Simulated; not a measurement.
Clean, relaxed (111) surface of Ti, space group Fm-3m (No. 225) (top face towards +c; atoms held fixed, by place in the list: 1, 2):

```
Ti
1.0
     2.86791    0.00000    0.00000
    -1.43396    2.48369    0.00000
     0.00000    0.00000   24.02492
Ti
4
Direct
  0.66667 0.33333 0.35380
  0.33333 0.66667 0.45127
  0.00000 0.00000 0.55032
  0.66667 0.33333 0.64140
```

These are results of an electronic-structure code, DFT PBEsol, scalar-relativistic, plane waves, PAW, not measurements. Plane waves to 420 eV, a k mesh through Γ of 12×12×1 on the computed 4-atom cell and Gaussian smearing (0.10 eV); no spin polarisation. The cell repeats along c with a dipole correction in the vacuum.

B (atom) is adsorbed on the top face, one adsorbate per 7.1 Å², and relaxed from 3 starting sites (fractions of a and b). The adsorption energy is E(slab + adsorbate) − E(slab) − E(free adsorbate, spin-polarised where open-shell). Heights count from the highest slab atom after relaxation. Δφ is the top face's. Δp counts per cell along +c. Bonded neighbours lie within 1.25 times the sum of covalent radii (1.35 for H) and, on that scale, within 12 % of the closest. With the adsorbate the cell is lengthened along c to keep the vacuum.

| start | ends at | E_ads (eV) | height (Å) | shortest contact | Δφ (eV) | Δp (e·Å) |
| --- | --- | --- | --- | --- | --- | --- |
| top (Ti) at (0.67, 0.33) | (0.67, 0.33), 1 bonded neighbour (Ti) | -3.64 | 2.20 | B–Ti 2.20 Å | +1.03 | -0.041 |
| hollow (Ti-Ti-Ti) at (0.33, 0.67) | (0.33, 0.67), 3 bonded neighbours (Ti) | -5.15 | 1.51 | B–Ti 2.24 Å | +0.53 | -0.022 |
| bridge (Ti-Ti) at (0.17, 0.83) | (0.33, 0.67), 3 bonded neighbours (Ti) | -5.15 | 1.51 | B–Ti 2.24 Å | +0.53 | -0.022 |

Among the sites tried, the lowest end comes from the hollow (Ti-Ti-Ti) at (0.33, 0.67) start; the bridge (Ti-Ti) at (0.17, 0.83) start ended within 0.02 eV of it, though not always at the same place; other sites may lie lower.

Each end is the local minimum or symmetric point that its start leads to. This isn't the usual crystal structure of Ti. The slab is only 7.0 Å thick, so the energies aren't converged with thickness.

The adsorbed runs have no spin polarisation, so weakly bound open-shell ends lie too high.

Wall-clock times, where recorded: PBEsol cell relaxation, 25 s on one thread; PBEsol relaxation (4 runs, 4 to 5 atoms), 12 to 99 s each on 1 to 2 threads; PBEsol single point, 2.8 min on one thread. They ran on Intel Xeon 6975P-C (Granite Rapids) or Intel Xeon at 2.5 GHz (Skylake/Cascade Lake), where recorded. The times give a sense of scale, and aren't a controlled comparison. Some hosts were shared, and the program was a development build.
